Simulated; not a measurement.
CaSi2 (space group R-3m) relaxed with several functionals (plane waves to 420 eV, scalar-relativistic PAW, no spin-orbit coupling, symmetry kept). The database cell has 22.45 Å³/atom; its temperature or method isn't stated, so the comparison with it is no error of the functional. No moments.

```tsv
functional	conventional cell	V (Å³/atom)	against the database cell (%)	gap on mesh (eV)	largest moment (μB)
PBE	a = 3.845 Å, b = 3.845 Å, c = 15.840 Å, α = 90.00°, β = 90.00°, γ = 120.00°	22.53	0.4	0.00	0.00
PBEsol	a = 3.810 Å, b = 3.810 Å, c = 15.666 Å, α = 90.00°, β = 90.00°, γ = 120.00°	21.88	-2.5	0.00	0.00
PBE+D3(BJ)	a = 3.796 Å, b = 3.796 Å, c = 15.631 Å, α = 90.00°, β = 90.00°, γ = 120.00°	21.67	-3.5	0.00	0.00
```

Run times: 3 of the runs behind this (inputs of 3 atoms) took 39 to 45 s of wall time each, on one thread of Arm Neoverse V1 or Arm Neoverse V2. The hosts were shared, so the times are rough. The program was a development build.
